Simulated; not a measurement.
The calculation used DFT PBE, scalar-relativistic, plane waves, PAW. All cells share a 420 eV cutoff and Γ-centred k meshes spaced about 0.3 Å⁻¹ or finer (0.25 for metals, 2π included). No spin polarisation.

These are static total energies at zero pressure.

Compare these two cells of SbPd, each relaxed at this level.

A. Space group P-62m (No. 189), hexagonal, a = 5.880 Å, c = 4.390 Å. Around Sb on a site of symmetry -6 lie 6 Pd at 2.78 Å; around Sb on a site of symmetry -62m lie 3 Pd at 2.74 Å and 3 Pd at 3.14 Å; Pd is surrounded by 5 Sb at 2.74–2.78 Å, 4 Pd at 2.96 Å and 1 Sb at 3.14 Å.

B. Space group P6_3/mmc (No. 194), hexagonal, a = 4.142 Å, c = 5.689 Å. Sb has 6 Pd at 2.78 Å; around Pd lie 6 Sb at 2.78 Å and 2 Pd at 2.84 Å.

Problem. Which form is favoured at zero pressure, and by what margin per atom?

Solution. B is lower, by 183 meV/atom. A has space group P-62m (No. 189), 21.9 Å³/atom and no gap on its mesh; B has the nickel arsenide type, space group P6_3/mmc (No. 194), 21.1 Å³/atom and no gap. Counting Sb atoms around Pd (those within 1.25 times the shortest such distance or 1.15 times the sum of covalent radii, 1.27 where that leaves under three; a plus sign parts nearer from farther groups), A has Pd 5+1 and B has Pd 6. The denser one is the lower, and pressure would at first widen the difference. Both come from trial cells of a structure search. B has the structure into which a cell as deposited in COD relaxes.

Spin–orbit coupling, which can matter for Sb, is left out. Trial moments fell under 0.15 μB along the way in P-62m and P6_3/mmc; another start might hold them. With atoms moved at random, B came back. A had no clear such test and can be a saddle point.

Wall-clock times, where recorded: PBE single point (2 runs, 4 to 6 atoms), 30 to 50 s each on one thread; PBE cell relaxation (3 runs, 4 to 6 atoms), 2.1 to 4.9 min each on one thread; PBE phonon run, 8.2 min on 3 threads. They ran on Intel Xeon at 2.5 GHz (Skylake/Cascade Lake). Launch command of the longest: `dft run input.yaml --threads 3 --pin off --max-ram 7680MiB --backend cpu --events-out ev --progress --plain --runs-dir out`. This isn't a like-for-like benchmark. The hosts were shared with other jobs. The program was a development build.
